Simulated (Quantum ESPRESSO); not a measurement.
Crystal: HgS.

```
CELL_PARAMETERS angstrom
0.00000 2.79076 2.79076
2.79076 0.00000 2.79076
2.79076 2.79076 0.00000
ATOMIC_POSITIONS crystal
Hg 0.00000 0.00000 0.00000
S 0.50000 0.50000 0.50000
```

Measurements of this composition are mostly on another form, of space group No. 152.

Base run:

```yaml
Program: Quantum ESPRESSO 7.5
Functional: PBE
Potentials_or_basis: SSSP 1.3 efficiency PBE
Cutoff: 816 eV
Density_cutoff: 5987 eV
k_mesh: 8 × 8 × 8
Occupations: fermi-dirac, width 0.05 eV
Spin: no spin polarisation
```

Its results: band gap on the k mesh none (metal or under the smearing width); pressure -0.9 GPa.

Question: The run is repeated on the same cell with these changes: functional from PBE to PBEsol; potentials or basis from SSSP 1.3 efficiency PBE to GBRV 1.5 PBEsol; cutoff from 816 eV to 612 eV; density cutoff from 5987 eV to 4898 eV; valence electrons from 26 to 18. What comes out?

Answer: Band gap on the k mesh none (metal or under the smearing width); pressure -4.7 GPa.

Wall-clock times with 2 atoms in the input: PBEsol single point, 11 s on 2 MPI ranks of Arm Neoverse V2; PBE single point, 33 s on one thread of Arm Neoverse V1. Launch command of the longer: `OMP_NUM_THREADS=1 pw.x -in pw.in > pw.out`. This isn't a like-for-like benchmark. The hosts were shared with other jobs.
